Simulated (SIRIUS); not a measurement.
# GeSe (Fm-3m) in SIRIUS: notebook

One crystal, GeSe, is run at these levels: PBEsol; tasks: equation of state.

Program: SIRIUS 7.12.0. These are calculated values, not measurements. Logs are shortened: lines on timing, memory, paths and dates and some standing lists are left out, and cuts for length are marked. The log counts tension as positive stress, the text compression.

### Step 1. The crystal as given

The structure is cubic, space group Fm-3m (No. 225). The conventional cell has a = 5.617 Å, b = 5.617 Å, c = 5.617 Å, α = 90.00°, β = 90.00°, γ = 90.00°. Se (site symmetry m-3m) is surrounded by 6 Ge at 2.81 Å. Ge (site symmetry m-3m) has 6 Se at 2.81 Å as nearest neighbours.

Measurements of this composition are mostly on another form, of space group No. 62.

### Step 2. Equation of state, PBEsol, 20.82 Å³/atom (volume scaled by 0.94)

The input, sirius.json:

```json
{
  "control": {
    "processing_unit": "cpu",
    "std_evp_solver_name": "lapack",
    "gen_evp_solver_name": "lapack",
    "verbosity": 2,
    "print_forces": false,
    "ortho_rf": true,
    "use_second_variation": true,
    "rmt_max": 3.0,
    "num_bands_to_print": 24,
    "save_wf": true
  },
  "parameters": {
    "electronic_structure_method": "full_potential_lapwlo",
    "xc_functionals": ["XC_GGA_X_PBE_SOL", "XC_GGA_C_PBE_SOL"],
    "core_relativity": "dirac",
    "valence_relativity": "iora",
    "num_fv_states": 29,
    "smearing": "fermi_dirac",
    "smearing_width": 0.0018374661,
    "pw_cutoff": 20,
    "gk_cutoff": 3.5,
    "lmax_apw": 10,
    "lmax_rho": 8,
    "lmax_pot": 8,
    "num_mag_dims": 0,
    "auto_rmt": 0,
    "ngridk": [8, 8, 8],
    "shiftk": [0, 0, 0],
    "num_dft_iter": 80,
    "energy_tol": 1e-07,
    "density_tol": 1e-05,
    "use_symmetry": true
  },
  "settings": {"tol_ne": 1e-10},
  "iterative_solver": {"type": "exact"},
  "mixer": {"type": "anderson", "beta": 0.5, "max_history": 8},
  "unit_cell": {
    "lattice_vectors": [[0.0, 5.1988674699, 5.1988674699], [5.1988674699, 0.0, 5.1988674699], [5.1988674699, 5.1988674699, 0.0]],
    "atom_types": ["Ge", "Se"],
    "atom_files": {"Ge": "Ge.json", "Se": "Se.json"},
    "atoms": {"Ge": [[0.0, 0.0, 0.0]], "Se": [[0.5, 0.5, 0.5]]}
  }
}
```

The input, Ge.json:

```json
{
  "name": "germanium",
  "symbol": "Ge",
  "number": 32,
  "mass": 72.64,
  "rmin": 1e-06,
  "rmt": 2.4,
  "nrmt": 800,
  "rinf": 16.93,
  "core": "1s2s2p",
  "valence": [
    {"basis": [{"enu": 0.01, "dme": 0, "n": 0, "auto": 0}, {"enu": 0.01, "dme": 1, "n": 0, "auto": 0}]},
    {"l": 0, "n": 1, "basis": [{"enu": 0.0153, "dme": 0, "n": 0, "auto": 0}]},
    {"l": 1, "n": 2, "basis": [{"enu": 0.11, "dme": 0, "n": 0, "auto": 0}]},
    {"l": 2, "n": 3, "basis": [{"enu": 0.11, "dme": 0, "n": 0, "auto": 0}]},
    {"l": 3, "n": 4, "basis": [{"enu": 0.11, "dme": 0, "n": 0, "auto": 0}]}
  ],
  "lo": [
    {
      "l": 0,
      "basis": [{"enu": 0.0153, "dme": 0, "n": 0, "auto": 0}, {"enu": 0.0153, "dme": 1, "n": 0, "auto": 0}]
    },
    {
      "l": 0,
      "basis": [{"enu": 0.0153, "dme": 1, "n": 0, "auto": 0}, {"enu": 0.0153, "dme": 2, "n": 0, "auto": 0}]
    },
    {
      "l": 0,
      "basis": [{"enu": -5.8905, "dme": 0, "n": 3, "auto": 1}, {"enu": -5.8905, "dme": 1, "n": 3, "auto": 1}]
    },
    {
      "l": 0,
      "basis": [{"enu": 0.0153, "dme": 0, "n": 0, "auto": 0}, {"enu": 2.0986, "dme": 0, "n": 0, "auto": 0}]
    },
    {"l": 1, "basis": [{"enu": 0.11, "dme": 0, "n": 0, "auto": 0}, {"enu": 0.11, "dme": 1, "n": 0, "auto": 0}]},
    {
      "l": 1,
      "basis": [{"enu": -3.9766, "dme": 0, "n": 3, "auto": 1}, {"enu": -3.9766, "dme": 1, "n": 3, "auto": 1}]
    },
    {
      "l": 1,
      "basis": [{"enu": -3.9766, "dme": 1, "n": 3, "auto": 1}, {"enu": 0.11, "dme": 0, "n": 0, "auto": 0}]
    },
    {"l": 1, "basis": [{"enu": 0.11, "dme": 0, "n": 0, "auto": 0}, {"enu": 3.3044, "dme": 0, "n": 0, "auto": 0}]},
    {"l": 2, "basis": [{"enu": 0.11, "dme": 0, "n": 0, "auto": 0}, {"enu": 0.11, "dme": 1, "n": 0, "auto": 0}]},
    {
      "l": 2,
      "basis": [{"enu": -0.8292, "dme": 0, "n": 3, "auto": 1}, {"enu": -0.8292, "dme": 1, "n": 3, "auto": 1}]
    },
    {
      "l": 2,
      "basis": [{"enu": -0.8292, "dme": 1, "n": 3, "auto": 1}, {"enu": 0.11, "dme": 0, "n": 0, "auto": 0}]
    },
    {"l": 2, "basis": [{"enu": 0.11, "dme": 0, "n": 0, "auto": 0}, {"enu": 3.7211, "dme": 0, "n": 0, "auto": 0}]},
    {"l": 3, "basis": [{"enu": 0.11, "dme": 0, "n": 0, "auto": 0}, {"enu": 0.11, "dme": 1, "n": 0, "auto": 0}]},
    {"l": 3, "basis": [{"enu": 0.11, "dme": 0, "n": 0, "auto": 0}, {"enu": 3.1308, "dme": 0, "n": 0, "auto": 0}]}
  ],
  "free_atom": [... radial grid and density of the free atom, the start of the SCF ...]
}
```

The input, Se.json:

```json
{
  "name": "selenium",
  "symbol": "Se",
  "number": 34,
  "mass": 78.96,
  "rmin": 1e-06,
  "rmt": 2.4,
  "nrmt": 800,
  "rinf": 13.6,
  "core": "1s2s2p3s",
  "valence": [
    {"basis": [{"enu": 0.01, "dme": 0, "n": 0, "auto": 0}, {"enu": 0.01, "dme": 1, "n": 0, "auto": 0}]},
    {"l": 0, "n": 1, "basis": [{"enu": -0.0383, "dme": 0, "n": 0, "auto": 0}]},
    {"l": 1, "n": 2, "basis": [{"enu": 0.11, "dme": 0, "n": 0, "auto": 0}]},
    {"l": 2, "n": 3, "basis": [{"enu": 0.11, "dme": 0, "n": 0, "auto": 0}]},
    {"l": 3, "n": 4, "basis": [{"enu": 0.11, "dme": 0, "n": 0, "auto": 0}]}
  ],
  "lo": [
    {
      "l": 0,
      "basis": [{"enu": -0.0383, "dme": 0, "n": 0, "auto": 0}, {"enu": -0.0383, "dme": 1, "n": 0, "auto": 0}]
    },
    {
      "l": 0,
      "basis": [{"enu": -0.0383, "dme": 1, "n": 0, "auto": 0}, {"enu": -0.0383, "dme": 2, "n": 0, "auto": 0}]
    },
    {
      "l": 0,
      "basis": [{"enu": -0.0383, "dme": 0, "n": 0, "auto": 0}, {"enu": 2.045, "dme": 0, "n": 0, "auto": 0}]
    },
    {"l": 1, "basis": [{"enu": 0.11, "dme": 0, "n": 0, "auto": 0}, {"enu": 0.11, "dme": 1, "n": 0, "auto": 0}]},
    {
      "l": 1,
      "basis": [{"enu": -5.2506, "dme": 0, "n": 3, "auto": 1}, {"enu": -5.2506, "dme": 1, "n": 3, "auto": 1}]
    },
    {
      "l": 1,
      "basis": [{"enu": -5.2506, "dme": 1, "n": 3, "auto": 1}, {"enu": 0.11, "dme": 0, "n": 0, "auto": 0}]
    },
    {"l": 1, "basis": [{"enu": 0.11, "dme": 0, "n": 0, "auto": 0}, {"enu": 3.3044, "dme": 0, "n": 0, "auto": 0}]},
    {"l": 2, "basis": [{"enu": 0.11, "dme": 0, "n": 0, "auto": 0}, {"enu": 0.11, "dme": 1, "n": 0, "auto": 0}]},
    {
      "l": 2,
      "basis": [{"enu": -1.6095, "dme": 0, "n": 3, "auto": 1}, {"enu": -1.6095, "dme": 1, "n": 3, "auto": 1}]
    },
    {
      "l": 2,
      "basis": [{"enu": -1.6095, "dme": 1, "n": 3, "auto": 1}, {"enu": 0.11, "dme": 0, "n": 0, "auto": 0}]
    },
    {"l": 2, "basis": [{"enu": 0.11, "dme": 0, "n": 0, "auto": 0}, {"enu": 3.7211, "dme": 0, "n": 0, "auto": 0}]},
    {"l": 3, "basis": [{"enu": 0.11, "dme": 0, "n": 0, "auto": 0}, {"enu": 0.11, "dme": 1, "n": 0, "auto": 0}]},
    {"l": 3, "basis": [{"enu": 0.11, "dme": 0, "n": 0, "auto": 0}, {"enu": 3.1308, "dme": 0, "n": 0, "auto": 0}]}
  ],
  "free_atom": [... radial grid and density of the free atom, the start of the SCF ...]
}
```

The input, sirius_start.json:

```json
{
  "control": {
    "processing_unit": "cpu",
    "std_evp_solver_name": "lapack",
    "gen_evp_solver_name": "lapack",
    "verbosity": 1,
    "print_forces": false,
    "ortho_rf": true,
    "use_second_variation": true,
    "rmt_max": 3.0,
    "num_bands_to_print": 24,
    "save_wf": false
  },
  "parameters": {
    "electronic_structure_method": "full_potential_lapwlo",
    "xc_functionals": ["XC_LDA_X", "XC_LDA_C_PW"],
    "core_relativity": "dirac",
    "valence_relativity": "iora",
    "num_fv_states": 29,
    "smearing": "fermi_dirac",
    "smearing_width": 0.0055123983,
    "pw_cutoff": 20,
    "gk_cutoff": 2.8,
    "lmax_apw": 10,
    "lmax_rho": 8,
    "lmax_pot": 8,
    "num_mag_dims": 0,
    "auto_rmt": 0,
    "ngridk": [3, 3, 3],
    "shiftk": [0, 0, 0],
    "num_dft_iter": 30,
    "energy_tol": 0.01,
    "density_tol": 0.05,
    "use_symmetry": true
  },
  "settings": {"tol_ne": 1e-10},
  "iterative_solver": {"type": "exact"},
  "mixer": {"type": "anderson", "beta": 0.5, "max_history": 8},
  "unit_cell": {
    "lattice_vectors": [[0.0, 5.1988674699, 5.1988674699], [5.1988674699, 0.0, 5.1988674699], [5.1988674699, 5.1988674699, 0.0]],
    "atom_types": ["Ge", "Se"],
    "atom_files": {"Ge": "Ge.json", "Se": "Se.json"},
    "atoms": {"Ge": [[0.0, 0.0, 0.0]], "Se": [[0.5, 0.5, 0.5]]}
  }
}
```

Potentials or basis: all-electron FP-LAPW, apw+lo standard.

On the command line:

```bash
$ OMP_NUM_THREADS=1 sirius.scf --input=sirius_start.json --output=start.json
$ OMP_NUM_THREADS=1 sirius.scf --input=sirius.json --output=output.json --task=1
```

What it wrote:

```text
[info] SIRIUS version : 7.12.0
[info] number of MPI ranks           : 1
[info] MPI grid                      : 1 1
[info] maximum number of OMP threads : 1
[fft] FFT context for density and potential
[fft] =====================================
[fft]   plane wave cutoff                     : 20
[fft]   grid size                             : 50 50 50   total : 125000
[fft]   grid limits                           : -24 25   -24 25   -24 25
[fft]   number of G-vectors within the cutoff : 38013
[fft]   number of G-shells                    : 1014
[fft] FFT context for coarse grid
[fft] =====================================
[fft]   plane wave cutoff                     : 7
[fft]   grid size                             : 20 20 20   total : 8000
[fft]   grid limits                           : -9 10   -9 10   -9 10
[fft]   number of G-vectors within the cutoff : 1639
[fft]   number of G-shells                    : 65
[unit cell] lattice vectors
[unit cell]   a1 :       0.0000000000      5.1988674699      5.1988674699
[unit cell]   a2 :       5.1988674699      0.0000000000      5.1988674699
[unit cell]   a3 :       5.1988674699      5.1988674699      0.0000000000
[unit cell] reciprocal lattice vectors
[unit cell]   b1 :      -0.6042840430      0.6042840430      0.6042840430
[unit cell]   b2 :       0.6042840430     -0.6042840430      0.6042840430
[unit cell]   b3 :       0.6042840430      0.6042840430     -0.6042840430
[unit cell] unit cell volume :       281.03229833 [a.u.^3]
[unit cell] 1/sqrt(omega)    :         0.05965157
[unit cell] MT volume        :       115.81167158 (41.21%)
[unit cell] IT volume        :       165.22062675 (58.79%)
[unit cell] number of atom types : 2
[... 371 lines left out ...]
[diagonalize] ik:    4   -5.791506   -5.204071   -5.204071   -5.204071   -3.855147   -3.855146   -3.855146   -1.544922   -1.544922   -1.544831   -1.544828   -1.544828   -0.692804   -0.692804   -0.692434   -0.692261   -0.692261   -0.276428   -0.134045    0.147373    0.147373    0.228072    0.243490    0.249488
[diagonalize] ...
[diagonalize] ik:   24   -5.791506   -5.204071   -5.204071   -5.204070   -3.855146   -3.855146   -3.855146   -1.544925   -1.544915   -1.544833   -1.544818   -1.544817   -0.693037   -0.692595   -0.692511   -0.692224   -0.692184   -0.273183   -0.078662    0.039132    0.053932    0.128293    0.346876    0.365585
[diagonalize] ik:   25   -5.791506   -5.204071   -5.204071   -5.204070   -3.855147   -3.855147   -3.855146   -1.544925   -1.544917   -1.544830   -1.544822   -1.544818   -0.693024   -0.692645   -0.692440   -0.692279   -0.692164   -0.261822   -0.092240    0.013046    0.045381    0.162384    0.302488    0.400316
[diagonalize] ik:   26   -5.791506   -5.204071   -5.204071   -5.204070   -3.855147   -3.855146   -3.855146   -1.544923   -1.544916   -1.544825   -1.544825   -1.544819   -0.692958   -0.692684   -0.692360   -0.692343   -0.692190   -0.264697   -0.099949    0.019880    0.061800    0.190338    0.265823    0.391424
[diagonalize] ik:   27   -5.791506   -5.204071   -5.204071   -5.204071   -3.855147   -3.855146   -3.855146   -1.544926   -1.544917   -1.544835   -1.544820   -1.544816   -0.693121   -0.692575   -0.692531   -0.692206   -0.692135   -0.260320   -0.067074   -0.015197    0.045207    0.118588    0.356872    0.367251
[diagonalize] ik:   28   -5.791506   -5.204071   -5.204071   -5.204071   -3.855147   -3.855147   -3.855147   -1.544926   -1.544920   -1.544829   -1.544829   -1.544818   -0.693029   -0.692659   -0.692373   -0.692373   -0.692139   -0.258046   -0.085056    0.010810    0.010810    0.196425    0.271363    0.435830
[generate_core_charge_density] atom class : 0
[generate_core_charge_density]   n,l,k : 1 0 1  energy :        -402.00620916
[generate_core_charge_density]   n,l,k : 2 0 1  energy :         -49.97048793
[generate_core_charge_density]   n,l,k : 2 1 1  energy :         -44.42017322
[generate_core_charge_density]   n,l,k : 2 1 2  energy :         -43.25005061
[generate_core_charge_density] atom class : 1
[generate_core_charge_density]   n,l,k : 1 0 1  energy :        -458.66579162
[generate_core_charge_density]   n,l,k : 2 0 1  energy :         -58.59190241
[generate_core_charge_density]   n,l,k : 2 1 1  energy :         -52.53655438
[generate_core_charge_density]   n,l,k : 2 1 2  energy :         -51.00342472
[generate_core_charge_density]   n,l,k : 3 0 1  energy :          -7.42147974
[find] Total energy                   :   -4526.14699691 (Ha),   -9052.29399382 (Ry)
[... 20 lines left out ...]
[find] valence_eval_sum               :     -88.23847694
[find] core_eval_sum                  :   -2524.12895280
[find] kinetic energy                 :    4626.28946704
[find] enuc                           :   -5476.50402471
[find] <rho|V^{XC}>                   :    -215.87309841
[find] <rho|E^{XC}>                   :    -164.54061570
[find] <mag|B^{XC}>                   :       0.00000000
[find] <rho|V^{H}>                    :   -7022.78379836
[find] smearing (-TS)                 :      -0.00000596
[find] SCF correction                 :       0.00008235
[find] Total energy                   :   -4526.14699021 (Ha),   -9052.29398041 (Ry)
[find] Free energy (E-TS)             :   -4526.14699617 (Ha),   -9052.29399233 (Ry)
[find] band gap (eV)                  :       0.41648981
[find] Efermi                         :       0.23959379
[find] iteration : 6, RMS (target) : 7.9118e-06 (1.0000e-05) , energy difference (target) : 4.3001e-09 (1.0000e-07)
[find] converged after 7 SCF iterations!
[find] Charges and magnetic moments
[find] --------------------------------------------------------------------------------
[find] atom      charge    core leakage
[find] --------------------------------------------------------------------------------
[find]    0   30.324382    0.000000e+00
[find]    1   32.487724    2.727093e-06
[find] total core leakage    : 2.72709301e-06
[find] interstitial charge   : 3.187890
[find] total charge          : 65.999996
[find] Energy
[find] --------------------------------------------------------------------------------
[find] valence_eval_sum               :     -88.23847694
[find] core_eval_sum                  :   -2524.12895280
[find] kinetic energy                 :    4626.28946704
[find] enuc                           :   -5476.50402471
[find] <rho|V^{XC}>                   :    -215.87309841
[find] <rho|E^{XC}>                   :    -164.54061570
[find] <mag|B^{XC}>                   :       0.00000000
[find] <rho|V^{H}>                    :   -7022.78379836
[find] smearing (-TS)                 :      -0.00000596
[find] SCF correction                 :       0.00008235
[find] Total energy                   :   -4526.14699021 (Ha),   -9052.29398041 (Ry)
[find] Free energy (E-TS)             :   -4526.14699617 (Ha),   -9052.29399233 (Ry)
[find] band gap (eV)                  :       0.41648981
[find] Efermi                         :       0.23959379
```

Run time: 37 s. Hardware: 1 thread of Arm Neoverse V2, shared host; peak memory 0.43 GiB.

Results:

```yaml
Free_energy: -123162.7341 eV
Band_gap_on_the_k_mesh: 0.42 eV, direct
All_electrons_inside_the_program's_atomic_spheres: Se 32.49; Ge 30.32 (radii Ge 2.4, Se 2.4 bohr)
```

(Part 1 of 4 ends here.)
